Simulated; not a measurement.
**Relaxed lattice of GeSe$_{2}$ against the functional**

Method: plane-wave DFT with PAW (420 eV, 500 eV for r²SCAN). Each run relaxes cell and atoms to zero pressure from this start:

```
CELL_PARAMETERS angstrom
-2.96832 2.96832 4.78565
2.96832 -2.96832 4.78565
2.96832 2.96832 -4.78565
ATOMIC_POSITIONS crystal
Ge 0.75000 0.25000 0.50000
Ge 0.00000 0.00000 0.00000
Se 0.63704 0.62500 0.51204
Se 0.37500 0.88704 0.01204
Se 0.87500 0.36296 0.98796
Se 0.11296 0.12500 0.48796
```

The Γ-centred k-mesh is 6×6×6, the occupation rule is Gaussian smearing, 0.02 eV and the spin treatment is unpolarised.

Lengths are those of the conventional cell, space group I-42d.

Task: Order by relaxed volume, smallest first.
A. LDA
B. r2SCAN
C. PBEsol
D. PBE

Result: A (25.14 Å³/atom), C (26.89 Å³/atom), B (28.18 Å³/atom), D (29.52 Å³/atom).

| functional | a (Å) | c (Å) | volume (Å³/atom) | gap on mesh (eV) |
| --- | --- | --- | --- | --- |
| LDA | 5.533 | 9.854 | 25.14 | 1.03 |
| PBEsol | 5.798 | 9.598 | 26.89 | 1.35 |
| PBE | 6.042 | 9.703 | 29.52 | 1.63 |
| r2SCAN | 5.944 | 9.572 | 28.18 | 2.00 |

This form isn't the usual stable structure of the compound.

Cost: 4 runs of about 11 core-minutes in all, on Intel Xeon Platinum 8259CL (Skylake/Cascade Lake) (shared hosts).